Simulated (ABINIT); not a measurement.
Write the native input for ABINIT 10.8.3 (patched build) that does the following.

```
Task                                            : band structure
Functional                                      : OLYP
Potentials or basis                             : JTH PAW PBE v2.0
Cutoff                                          : 544 eV
k mesh                                          : 10 × 10 × 10
Occupations                                     : fermi-dirac, width 0.05 eV
Spin                                            : no spin polarisation
Fine-grid cutoff                                : 1088.46 eV
Exchange and correlation inside the PAW spheres : full angular mesh (pawxcdev 0, this build's default; the released program takes 1)
```

Crystal: SiC (Moissanite 3C).

```xyz
2
Lattice="0.0000 2.1790 2.1790 2.1790 0.0000 2.1790 2.1790 2.1790 0.0000" Properties=species:S:1:pos:R:3 pbc="T T T"
Si    0.0000    0.0000    0.0000
C     3.2685    3.2685    3.2685
```

The input as run:

run.abi

```
# Datasets: ground state, then fixed potential
ndtset 2

# Pseudopotentials
pp_dirpath "./"
pseudos "Si.GGA_PBE-JTH.xml, C.GGA_PBE-JTH.xml"

# Structure
acell 3.0815713524 3.0815713524 3.0815713524 Angstrom
rprim
     0.0000000000     0.7071067812     0.7071067812
     0.7071067812     0.0000000000     0.7071067812
     0.7071067812     0.7071067812     0.0000000000
ntypat 2
znucl 14 6
natom 2
typat 1 2
xred
     0.0000000000     0.0000000000     0.0000000000
     0.7500000000     0.7500000000     0.7500000000

# Plane-wave basis
ecut 20.0
pawecutdg 40.0

# Exchange and correlation
ixc -110131

# Bands and occupations
occopt 3
tsmear 0.05 eV

# SCF cycle
nstep 100

# Output
iomode 3
prtwf 0
prteig 0
prtebands 0
prtden1 1

# Dataset 1
kptopt1 1
ngkpt1 10 10 10
nshiftk1 1
shiftk1 0.0 0.0 0.0
nband1 8
tolvrs1 1.0e-9

# Dataset 2: bands along G-X-W-K-G-L-U-W-L-K
iscf2 -2
getden2 1
nband2 12
nbdbuf2 2
tolwfr2 1.0e-12
kptopt2 -9
ndivsm2 8
prteig2 1
kptbounds2
     0.0000000000     0.0000000000     0.0000000000
     0.5000000000     0.0000000000     0.5000000000
     0.5000000000     0.2500000000     0.7500000000
     0.3750000000     0.3750000000     0.7500000000
     0.0000000000     0.0000000000     0.0000000000
     0.5000000000     0.5000000000     0.5000000000
     0.6250000000     0.2500000000     0.6250000000
     0.5000000000     0.2500000000     0.7500000000
     0.5000000000     0.5000000000     0.5000000000
     0.3750000000     0.3750000000     0.7500000000
```

Potentials or basis: JTH PAW PBE v2.0.

The run is started by

```bash
$ abinit run.abi > log 2>&1
```

Results of the run:

The pressure is 0.5 GPa, the band gap on the k mesh is 1.43 eV, indirect (least direct gap 4.64 eV) and the band gap along the path is 1.43 eV, indirect (least direct gap 4.64 eV). The valence electrons inside the program's atomic spheres are Si 1.69; C 2.56.

Caveat: the PAW data sets were made with another functional, which shifts forces and pressure a little.

Run time: 33 s on 1 thread of Arm Neoverse V1, on a shared host, peak memory 0.11 GiB.
